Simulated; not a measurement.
**Field gradients of Tl2WO4 from run to run**

Cell of run 1: a Materials Project structure (computed, not necessarily an observed phase).

Space group P-3m1 (No. 164); a = 6.2254, c = 8.3386 Å, γ = 120.00°.

```
site  Wyckoff  site symmetry       x       y       z
 Tl1       2d            3m.  0.3333  0.6667  0.8207
 Tl3       1b           -3m.  0.0000  0.0000  0.5000
 Tl4       1a           -3m.  0.0000  0.0000  0.0000
   W       2d            3m.  0.3333  0.6667  0.3170
  O7       6i            .m.  0.8223  0.1777  0.7575
 O13       2d            3m.  0.6667  0.3333  0.4676
```

One atom of each set is listed.

All runs are DFT with the program (plane waves and PAW, scalar-relativistic unless spin–orbit coupling is named, Γ-centred meshes, Fermi–Dirac smearing where given) in this cell.

Run 1: PBE, atoms as given; 420 eV, 4×4×3 k-points, smearing 0.02 eV.
Run 2: r2SCAN, atoms as given; 500 eV, 4×4×3 k-points, smearing 0.02 eV.
Run 3: PBE with spin–orbit coupling, atoms as given; 420 eV, 4×4×3 k-points, smearing 0.02 eV.

**Question.** What does each run give, and what moves the gradients most?

**Answer.** 

```json
{"run": "1", "Tl1 V_zz (η)": "-22.3 (0.00)", "Tl3 V_zz (η)": "-11.77 (0.00)", "Tl4 V_zz (η)": "-11.08 (0.00)"}
{"run": "2", "Tl1 V_zz (η)": "-22.6 (0.00)", "Tl3 V_zz (η)": "-11.48 (0.00)", "Tl4 V_zz (η)": "-11.01 (0.00)"}
{"run": "3", "Tl1 V_zz (η)": "-23.2 (0.00)", "Tl3 V_zz (η)": "-12.36 (0.00)", "Tl4 V_zz (η)": "-11.55 (0.00)"}
```

V_zz in 10²¹ V/m²; 3 of the 6 sets of like atoms are followed. Against run 1, the gradient tensors on these sites move by at most 0.29 in run 2 (Tl3), 0.81 in run 3 (Tl1). Taken one at a time, spin–orbit coupling moves the tensors on these sites by up to 0.81 (largest principal value of the change, on Tl1), the functional (r2SCAN with its higher cutoff) by 0.29 (Tl3).

In run 2 the atoms aren't at the calculated equilibrium (largest force 0.50 eV/Å).

Cost: 3 timed runs behind this (inputs of 14 atoms) took 11 to 85 s of wall time each, on one thread of AMD EPYC 9R14 (Zen 4). Launch command: `dft run input.yaml --threads 1 --pin off --max-ram 2560MiB --backend cpu --events-out ev --progress --plain --runs-dir out`. The hosts were shared with other jobs. The program was a development build.
